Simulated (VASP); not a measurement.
**BAs in VASP: relaxing the cell with several functionals, part 1 of 2**

Where does BAs built on the zincblende prototype come to rest with r2SCAN, PBEsol and LDA?

The runs shown are made with VASP 6.6.1. PAW datasets, plane waves, zero pressure. The values are computed, spin-unpolarised, and not measurements.

**What was measured.**

“Antisite pairs suppress the thermal conductivity of BAs”, 2018, arxiv:1804.02381 quotes, for a bulk crystal of BAs: lattice constant a 4.7776 Å.

How close the calculation comes is told below.

## 1. The structure to begin with

The cell comes from an earlier relaxation with PBE in another program.

Space group F-43m (No. 216), cubic; conventional cell a = 4.809 Å, 13.90 Å³ an atom. B has 4 As at 2.08 Å; As has 4 B at 2.08 Å.

Coordinates:

Space group F-43m (No. 216). a = 4.809 Å, b = 4.809 Å, c = 4.809 Å, α = 90.00°, β = 90.00°, γ = 90.00°
```tsv
atom	site	symmetry	x	y	z
B	4a	-43m	0.0000	0.0000	0.0000
As	4d	-43m	0.2500	0.2500	0.7500
```

## 2. r2SCAN: cell and atoms

Input file INCAR:

```
ENCUT = 600.000000
SIGMA = 0.020000
EDIFF = 1.00e-07
EDIFFG = -5.00e-03
ALGO = Normal
METAGGA = R2SCAN
PREC = Accurate
IBRION = 2
ISIF = 3
ISMEAR = -1
NBANDS = 11
NELM = 120
NSW = 40
LASPH = .TRUE.
LCHARG = .FALSE.
LWAVE = .FALSE.
LREAL = .FALSE.
```

Input file KPOINTS:

```
KPOINTS created by Atomic Simulation Environment
0
Gamma
8 8 8
0 0 0
```

Input file POSCAR:

```
B  As
 1.0000000000000000
     0.0000000000000000    2.4046251120903746    2.4046251120903746
     2.4046251120903746    0.0000000000000000    2.4046251120903746
     2.4046251120903746    2.4046251120903746    0.0000000000000000
 B   As
   1   1
Cartesian
  0.0000000000000000 -0.0000000000000000  0.0000000000000000
  1.2023125560451871  1.2023125560451871  1.2023125560451871
```

Potentials: the recommended PBE PAW datasets, 8 valence electrons in the neutral cell.

OSZICAR:

```text
N       E                     dE             d eps       ncg     rms          rms(c)
DAV:   1     0.321812734993E+01    0.32181E+01   -0.41093E+03   638   0.734E+02
DAV:   2    -0.230197834285E+02   -0.26238E+02   -0.25239E+02   859   0.113E+02
DAV:   3    -0.238268062074E+02   -0.80702E+00   -0.80500E+00   797   0.186E+01
DAV:   4    -0.238289996452E+02   -0.21934E-02   -0.21934E-02   713   0.110E+00
DAV:   5    -0.238290031883E+02   -0.35431E-05   -0.35431E-05   757   0.470E-02    0.485E+00
DAV:   6    -0.222840260842E+02    0.15450E+01   -0.89144E-01   671   0.485E+00    0.272E+00
DAV:   7    -0.222548030304E+02    0.29223E-01   -0.17195E-01   746   0.216E+00    0.959E-01
DAV:   8    -0.222528681056E+02    0.19349E-02   -0.14836E-02   713   0.926E-01    0.902E-02
DAV:   9    -0.222530549330E+02   -0.18683E-03   -0.39433E-04   730   0.141E-01    0.455E-02
DAV:  10    -0.222531071888E+02   -0.52256E-04   -0.31510E-05   689   0.499E-02    0.159E-02
DAV:  11    -0.222531090975E+02   -0.19087E-05   -0.66698E-06   709   0.226E-02    0.591E-03
DAV:  12    -0.222531096507E+02   -0.55320E-06   -0.14655E-07   717   0.294E-03    0.825E-04
DAV:  13    -0.222531098737E+02   -0.22306E-06   -0.18742E-08   367   0.971E-04    0.854E-04
DAV:  14    -0.222531098501E+02    0.23602E-07   -0.99758E-10   328   0.275E-04
   1 F= -.22253110E+02 E0= -.22253110E+02  d E =-.222531E+02
       N       E                     dE             d eps       ncg     rms          rms(c)
DAV:   1    -0.222561221803E+02   -0.30123E-02   -0.14720E-01   719   0.234E+00    0.420E-01
DAV:   2    -0.222550926340E+02    0.10295E-02   -0.51543E-03   680   0.461E-01    0.219E-01
DAV:   3    -0.222542314654E+02    0.86117E-03   -0.23049E-03   656   0.246E-01    0.101E-01
DAV:   4    -0.222542153872E+02    0.16078E-04   -0.78624E-05   734   0.534E-02    0.640E-02
DAV:   5    -0.222542149634E+02    0.42376E-06   -0.17503E-05   698   0.291E-02    0.294E-02
DAV:   6    -0.222542167506E+02   -0.17871E-05   -0.81767E-07   719   0.599E-03    0.207E-03
DAV:   7    -0.222542167785E+02   -0.27937E-07   -0.20468E-08   358   0.110E-03
   2 F= -.22254217E+02 E0= -.22254217E+02  d E =-.110693E-02
       N       E                     dE             d eps       ncg     rms          rms(c)
DAV:   1    -0.222559274670E+02   -0.17107E-02   -0.26083E-02   719   0.975E-01    0.176E-01
DAV:   2    -0.222557448742E+02    0.18259E-03   -0.93893E-04   680   0.194E-01    0.916E-02
DAV:   3    -0.222555833515E+02    0.16152E-03   -0.41019E-04   653   0.104E-01    0.410E-02
DAV:   4    -0.222555754872E+02    0.78644E-05   -0.14389E-05   734   0.228E-02    0.260E-02
DAV:   5    -0.222555719747E+02    0.35125E-05   -0.29145E-06   695   0.119E-02    0.124E-02
DAV:   6    -0.222555713141E+02    0.66061E-06   -0.15658E-07   705   0.265E-03    0.764E-04
DAV:   7    -0.222555713160E+02   -0.18695E-08   -0.41226E-09   322   0.479E-04
   3 F= -.22255571E+02 E0= -.22255571E+02  d E =-.246147E-02
```

From OUTCAR:

```text
k-points           NKPTS =     29   k-points in BZ     NKDIM =     29   number of bands    NBANDS=     11

   NELECT =       8.0000    total number of electrons

   dimension x,y,z NGX =    28 NGY =   28 NGZ =   28
   dimension x,y,z NGXF=    56 NGYF=   56 NGZF=   56

  energy-cutoff  :      600.00
  volume of cell :       27.41
      direct lattice vectors                 reciprocal lattice vectors
     0.000000000  2.393186815  2.393186815    -0.208926439  0.208926439  0.208926439
     2.393186815 -0.000000000  2.393186815     0.208926439 -0.208926439  0.208926439
     2.393186815  2.393186815 -0.000000000     0.208926439  0.208926439 -0.208926439

 k-points in reciprocal lattice and weights: KPOINTS created by Atomic Simulation Env
   0.00000000  0.00000000  0.00000000       0.002
   0.12500000  0.00000000  0.00000000       0.016
   0.25000000  0.00000000  0.00000000       0.016
   0.37500000  0.00000000  0.00000000       0.016
   0.50000000  0.00000000  0.00000000       0.008
   0.12500000  0.12500000  0.00000000       0.012
   0.25000000  0.12500000  0.00000000       0.047
   0.37500000  0.12500000  0.00000000       0.047
[... 21 more k-points ...]

 E-fermi :   6.4489

 k-point     1 :       0.0000    0.0000    0.0000
  band No.  band energies     occupation
      1     -10.1438      2.00000
      2       5.9583      2.00000
      3       5.9583      2.00000
      4       5.9583      2.00000
      5       9.3971      0.00000
      6       9.3971      0.00000
      7       9.3971      0.00000
      8      11.0327      0.00000
      9      16.3046      0.00000
     10      19.3749      0.00000
     11      19.3749      0.00000

 k-point     2 :       0.1250    0.0000    0.0000
  band No.  band energies     occupation
      1      -9.8763      2.00000
      2       3.8959      2.00000
      3       5.4941      2.00000
      4       5.4941      2.00000
      5       9.6026      0.00000
      6      10.0092      0.00000
      7      10.0092      0.00000
      8      12.3462      0.00000
      9      17.2621      0.00000
     10      18.0950      0.00000
     11      18.0950      0.00000

 k-point     3 :       0.2500    0.0000    0.0000
  band No.  band energies     occupation
      1      -9.0973      2.00000
      2       0.7850      2.00000
      3       4.7423      2.00000
      4       4.7423      2.00000
      5       9.2863      0.00000
      6      10.8601      0.00000
      7      10.8601      0.00000
      8      14.4547      0.00000
      9      17.7179      0.00000
     10      17.7179      0.00000
     11      18.0002      0.00000

 k-point     4 :       0.3750    0.0000    0.0000
  band No.  band energies     occupation
      1      -7.9403      2.00000
      2      -1.9123      2.00000
      3       4.2138      2.00000
      4       4.2138      2.00000
      5       8.9996      0.00000
      6      11.0571      0.00000
      7      11.0571      0.00000
      8      15.4828      0.00000
      9      18.5534      0.00000
     10      19.2676      0.00000
     11      19.2676      0.00000

 k-point     5 :       0.5000    0.0000    0.0000
  band No.  band energies     occupation
      1      -7.1420      2.00000
      2      -3.2391      2.00000
      3       4.0307      2.00000
      4       4.0307      2.00000
      5       8.8978      0.00000
      6      11.0083      0.00000
      7      11.0083      0.00000
      8      15.5225      0.00000
      9      19.5531      0.00000
     10      21.3171      0.00000
     11      21.3171      0.00000

 k-point     6 :       0.1250    0.1250    0.0000
  band No.  band energies     occupation
      1      -9.7865      2.00000
      2       4.4295      2.00000
      3       4.7345      2.00000
      4       4.7345      2.00000
      5       8.7353      0.00000
      6      11.0214      0.00000
      7      11.0214      0.00000
      8      12.0091      0.00000
      9      16.6019      0.00000
     10      17.6394      0.00000
     11      19.7679      0.00000

[... the tables of k-points 7 to 29 left out ...]

  Total        0.0019467      0.0019467      0.0019467      0.0000000      0.0000000      0.0000000
  in kB        0.1137764      0.1137764      0.1137764      0.0000000      0.0000000      0.0000000
  external PRESSURE =       0.1137764 kB  Pullay stress =       0.0000000 kB

 POSITION                                       TOTAL-FORCE (eV/Angst)
 -----------------------------------------------------------------------------------
      0.00000      0.00000      0.00000         0.000000      0.000000      0.000000
      1.19659      1.19659      1.19659        -0.000000     -0.000000     -0.000000
 -----------------------------------------------------------------------------------
    total drift:                               -0.000000     -0.000000     -0.000000

  FREE ENERGIE OF THE ION-ELECTRON SYSTEM (eV)
  ---------------------------------------------------
  free  energy   TOTEN  =       -22.2555713160 eV

  energy  without entropy=      -22.2555713160  energy(sigma->0) =      -22.25557132
```

CONTCAR

```
B  As
   1.00000000000000
     0.0000000000000000    2.3931868145173181    2.3931868145173181
     2.3931868145173181   -0.0000000000000000    2.3931868145173181
     2.3931868145173181    2.3931868145173181   -0.0000000000000000
  B               As
     1     1
Direct
     0.0000000000000000    0.0000000000000000    0.0000000000000000
     0.2500000000000000    0.2500000000000000    0.2500000000000000

  0.00000000E+00  0.00000000E+00  0.00000000E+00
  0.00000000E+00  0.00000000E+00  0.00000000E+00
```

|  | before | after | change |
| --- | --- | --- | --- |
| a (Å) | 4.809 | 4.786 | -0.48 % |
| volume (Å³/atom) | 13.904 | 13.707 | -1.42 % |
| shortest distance (Å) | 2.082 | 2.073 | -0.48 % |
| space group | F-43m | F-43m | same |

## 3. Relaxing with PBEsol

INCAR: that of step 2 with these lines changed.

```diff
@@ -4,4 +4,3 @@
 EDIFFG = -5.00e-03
-ALGO = Normal
-METAGGA = R2SCAN
+GGA = PS
 PREC = Accurate
```

KPOINTS is that of step 2.

POSCAR is that of step 2.

OSZICAR:

```text
N       E                     dE             d eps       ncg     rms          rms(c)
DAV:   1     0.132532651940E+02    0.13253E+02   -0.39808E+03   638   0.713E+02
DAV:   2    -0.119972988037E+02   -0.25251E+02   -0.24284E+02   867   0.109E+02
DAV:   3    -0.127672595234E+02   -0.76996E+00   -0.76808E+00   797   0.178E+01
DAV:   4    -0.127693435079E+02   -0.20840E-02   -0.20839E-02   713   0.105E+00
DAV:   5    -0.127693468321E+02   -0.33242E-05   -0.33242E-05   760   0.439E-02    0.469E+00
DAV:   6    -0.122706776137E+02    0.49867E+00   -0.12871E+00   689   0.449E+00    0.233E+00
DAV:   7    -0.122066438321E+02    0.64034E-01   -0.16933E-01   749   0.200E+00    0.912E-01
DAV:   8    -0.121977388889E+02    0.89049E-02   -0.17958E-02   701   0.731E-01    0.895E-02
DAV:   9    -0.121978719489E+02   -0.13306E-03   -0.69515E-04   722   0.155E-01    0.489E-02
DAV:  10    -0.121979265301E+02   -0.54581E-04   -0.86186E-05   674   0.548E-02    0.923E-03
DAV:  11    -0.121979291659E+02   -0.26359E-05   -0.18210E-06   781   0.988E-03    0.850E-03
DAV:  12    -0.121979291434E+02    0.22584E-07   -0.10558E-06   695   0.517E-03    0.285E-03
DAV:  13    -0.121979291696E+02   -0.26236E-07   -0.37256E-08   385   0.131E-03
   1 F= -.12197929E+02 E0= -.12197929E+02  d E =-.121979E+02
       N       E                     dE             d eps       ncg     rms          rms(c)
DAV:   1    -0.122110996247E+02   -0.13170E-01   -0.30968E-01   722   0.330E+00    0.553E-01
DAV:   2    -0.122030001601E+02    0.80995E-02   -0.13041E-02   674   0.584E-01    0.284E-01
DAV:   3    -0.122003668526E+02    0.26333E-02   -0.52421E-03   704   0.318E-01    0.902E-02
DAV:   4    -0.122002164788E+02    0.15037E-03   -0.25016E-04   725   0.867E-02    0.574E-02
DAV:   5    -0.122002049726E+02    0.11506E-04   -0.22281E-05   725   0.258E-02    0.269E-02
DAV:   6    -0.122002046888E+02    0.28386E-06   -0.13465E-06   668   0.629E-03    0.198E-03
DAV:   7    -0.122002046399E+02    0.48895E-07   -0.49351E-08   442   0.126E-03
   2 F= -.12200205E+02 E0= -.12200205E+02  d E =-.227547E-02
       N       E                     dE             d eps       ncg     rms          rms(c)
DAV:   1    -0.122044614453E+02   -0.42568E-02   -0.52131E-02   722   0.134E+00    0.226E-01
DAV:   2    -0.122030650624E+02    0.13964E-02   -0.22780E-03   674   0.242E-01    0.116E-01
DAV:   3    -0.122026150330E+02    0.45003E-03   -0.87600E-04   707   0.130E-01    0.344E-02
DAV:   4    -0.122025852786E+02    0.29754E-04   -0.45658E-05   728   0.367E-02    0.221E-02
DAV:   5    -0.122025826921E+02    0.25865E-05   -0.35743E-06   719   0.103E-02    0.107E-02
DAV:   6    -0.122025826058E+02    0.86303E-07   -0.22999E-07   668   0.257E-03
   3 F= -.12202583E+02 E0= -.12202583E+02  d E =-.465344E-02
```

Parts of OUTCAR:

```text
k-points           NKPTS =     29   k-points in BZ     NKDIM =     29   number of bands    NBANDS=     11

   NELECT =       8.0000    total number of electrons

   dimension x,y,z NGX =    28 NGY =   28 NGZ =   28
   dimension x,y,z NGXF=    56 NGYF=   56 NGZF=   56

  energy-cutoff  :      600.00
  volume of cell :       27.26
      direct lattice vectors                 reciprocal lattice vectors
     0.000000000  2.388783560  2.388783560    -0.209311554  0.209311554  0.209311554
     2.388783560  0.000000000  2.388783560     0.209311554 -0.209311554  0.209311554
     2.388783560  2.388783560  0.000000000     0.209311554  0.209311554 -0.209311554

 k-points in reciprocal lattice and weights: KPOINTS created by Atomic Simulation Env
   0.00000000  0.00000000  0.00000000       0.002
   0.12500000  0.00000000  0.00000000       0.016
   0.25000000  0.00000000  0.00000000       0.016
   0.37500000  0.00000000  0.00000000       0.016
   0.50000000  0.00000000  0.00000000       0.008
   0.12500000  0.12500000  0.00000000       0.012
   0.25000000  0.12500000  0.00000000       0.047
   0.37500000  0.12500000  0.00000000       0.047
[... 21 more k-points ...]

 E-fermi :   6.4633

 k-point     1 :       0.0000    0.0000    0.0000
  band No.  band energies     occupation
      1      -9.3932      2.00000
      2       6.0405      2.00000
      3       6.0405      2.00000
      4       6.0405      2.00000
      5       9.2796      0.00000
      6       9.2796      0.00000
      7       9.2796      0.00000
      8      10.7182      0.00000
      9      15.3853      0.00000
     10      18.9685      0.00000
     11      18.9685      0.00000

 k-point     2 :       0.1250    0.0000    0.0000
  band No.  band energies     occupation
      1      -9.1366      2.00000
      2       4.0626      2.00000
      3       5.5982      2.00000
      4       5.5982      2.00000
      5       9.3945      0.00000
      6       9.8604      0.00000
      7       9.8604      0.00000
      8      11.9839      0.00000
      9      16.3505      0.00000
     10      17.5797      0.00000
     11      17.5797      0.00000

 k-point     3 :       0.2500    0.0000    0.0000
  band No.  band energies     occupation
      1      -8.3894      2.00000
      2       1.0764      2.00000
      3       4.8846      2.00000
      4       4.8846      2.00000
      5       9.0641      0.00000
      6      10.6555      0.00000
      7      10.6555      0.00000
      8      13.8845      0.00000
      9      17.1269      0.00000
     10      17.1881      0.00000
     11      17.1881      0.00000

 k-point     4 :       0.3750    0.0000    0.0000
  band No.  band energies     occupation
      1      -7.2784      2.00000
      2      -1.5136      2.00000
      3       4.3847      2.00000
      4       4.3847      2.00000
      5       8.7885      0.00000
      6      10.8211      0.00000
      7      10.8211      0.00000
      8      14.7389      0.00000
      9      17.6882      0.00000
     10      18.6525      0.00000
     11      18.6525      0.00000

 k-point     5 :       0.5000    0.0000    0.0000
  band No.  band energies     occupation
      1      -6.5099      2.00000
      2      -2.7897      2.00000
      3       4.2118      2.00000
      4       4.2118      2.00000
      5       8.6925      0.00000
      6      10.7659      0.00000
      7      10.7659      0.00000
      8      14.7452      0.00000
      9      18.5926      0.00000
     10      20.5353      0.00000
     11      20.5353      0.00000

 k-point     6 :       0.1250    0.1250    0.0000
  band No.  band energies     occupation
      1      -9.0506      2.00000
      2       4.5923      2.00000
      3       4.8666      2.00000
      4       4.8666      2.00000
      5       8.5587      0.00000
      6      10.8200      0.00000
      7      10.8200      0.00000
      8      11.6542      0.00000
      9      16.0648      0.00000
     10      16.7231      0.00000
     11      19.3421      0.00000

[... the tables of k-points 7 to 29 left out ...]

  Total        0.0003850      0.0003850      0.0003850      0.0000000     -0.0000000      0.0000000
  in kB        0.0226236      0.0226236      0.0226236      0.0000000     -0.0000000      0.0000000
  external PRESSURE =       0.0226236 kB  Pullay stress =       0.0000000 kB

 POSITION                                       TOTAL-FORCE (eV/Angst)
 -----------------------------------------------------------------------------------
      0.00000      0.00000      0.00000        -0.000000     -0.000000     -0.000000
      1.19439      1.19439      1.19439         0.000000      0.000000      0.000000
 -----------------------------------------------------------------------------------
    total drift:                               -0.000000     -0.000000     -0.000000

  FREE ENERGIE OF THE ION-ELECTRON SYSTEM (eV)
  ---------------------------------------------------
  free  energy   TOTEN  =       -12.2025826058 eV

  energy  without entropy=      -12.2025826058  energy(sigma->0) =      -12.20258261
```

CONTCAR

```
B  As
   1.00000000000000
     0.0000000000000000    2.3887835596696516    2.3887835596696516
     2.3887835596696516    0.0000000000000000    2.3887835596696516
     2.3887835596696516    2.3887835596696516    0.0000000000000000
  B               As
     1     1
Direct
     0.0000000000000000    0.0000000000000000    0.0000000000000000
     0.2500000000000000    0.2500000000000000    0.2500000000000000

  0.00000000E+00  0.00000000E+00  0.00000000E+00
  0.00000000E+00  0.00000000E+00  0.00000000E+00
```

|  | before | after | change |
| --- | --- | --- | --- |
| a (Å) | 4.809 | 4.778 | -0.66 % |
| volume (Å³/atom) | 13.904 | 13.631 | -1.96 % |
| shortest distance (Å) | 2.082 | 2.069 | -0.66 % |
| space group | F-43m | F-43m | same |

(Continued in part 2 of 2.)
